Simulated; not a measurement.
**YTe (Fm-3m) under several functionals**

Plane-wave DFT with scalar-relativistic PAW potentials. The same structure was relaxed (cell and atoms, symmetry kept) in separate runs at each level. No spin polarisation.

Question: How do the levels LDA, PBE, PBE+D3(BJ), PBEsol, r2SCAN compare?

Answer:
```csv
level,cutoff (eV),k mesh,V (Å³/atom),a (Å),B0 (GPa)
LDA,420,12×12×12,27.377,6.028,–
PBEsol,420,12×12×12,28.089,6.080,69
PBE+D3(BJ),420,12×12×12,28.200,6.088,–
r2SCAN,500,12×12×12,29.287,6.165,66
PBE,420,12×12×12,29.332,6.168,62
```

The usual order of volumes, LDA < PBEsol < PBE, holds here (27.377, 28.089, 29.332 Å³/atom). As a rule LDA overbinds; PBEsol, built on the gradient expansion of slowly varying densities, lies between LDA and PBE; PBE's stronger gradient term for exchange weakens bonds. Adding D3 to PBE changes the volume by -3.9 %; the term is attractive, so it pulls cells in. In metals the pairwise form ignores screening by the conduction electrons and often pulls in too far. r2SCAN lies 0.2 % under PBE in volume. B0 goes from 68.9 to 62.1 GPa as the volume grows by 4.4 %; on one curve with B' = 4.3 the volume alone, B ∝ V^(−B'), would give 57.2 GPa, and the rest of the difference is the functional's own stiffness.

Cost: 26 of the runs behind this (inputs of 2 atoms) took 3 to 55 s of wall time each (median 5.5 s), on 1 to 2 threads of Arm Neoverse V1 or Arm Neoverse V2 (where recorded). Of these: PBEsol single point (7 runs), 3 to 4 s each on one thread; r2SCAN cell relaxation, 55 s on one thread. This isn't a like-for-like benchmark. Some hosts were shared, and the program was a development build.
